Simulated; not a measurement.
Crystal: BaC2.

```xyz
3
Lattice="2.6188 1.5120 2.4860 -2.6188 1.5120 2.4860 0.0000 -3.0239 2.4860" Properties=species:S:1:pos:R:3 pbc="T T T"
Ba    0.0000    0.0000    0.0000
C     0.0000    0.0000    3.0955
C     0.0000    0.0000    4.3624
```

The cell comes from a database or a generator and needn't be the stable form of this composition.

Base run:

```yaml
Program: an electronic-structure code
Functional: HSE06 form with a typed share of exact exchange
Potentials_or_basis: built-in PAW
Cutoff: 420 eV
Density_cutoff: 1680 eV
k_mesh: 4 × 4 × 4
Occupations: fermi-dirac, width 0.05 eV
Spin: no spin polarisation
```

Its results: band gap on the k mesh 2.84 eV, indirect (least direct gap 3.40 eV); largest force 0.940 eV/Å.

**Question.** The run is repeated on the same cell with these changes: screening (1/å) from 0.15 to 0.4. What comes out?

**Answer.** Band gap on the k mesh 2.23 eV, indirect (least direct gap 2.81 eV); largest force 0.792 eV/Å.

Caveats: spin-orbit coupling is left out, which moves the levels of the heavy elements; the PAW data sets come from PBE, with cores solved anew for the run's functional, which leaves a small shift of forces and pressure.

A k mesh can miss the band edges.

Not every run made on this cell is shown here.

Run times: of two timed runs behind this (inputs of 3 atoms), the shorter took 18 s of wall time and the longer 28 s, on 2 threads of Intel Xeon at 2.7 GHz. Launch command: `dft run input.yaml --threads 2 --pin off --max-ram 5632MiB --backend cpu --events-out ev --progress --plain --runs-dir out`. The hosts were shared, and the program was a development build.
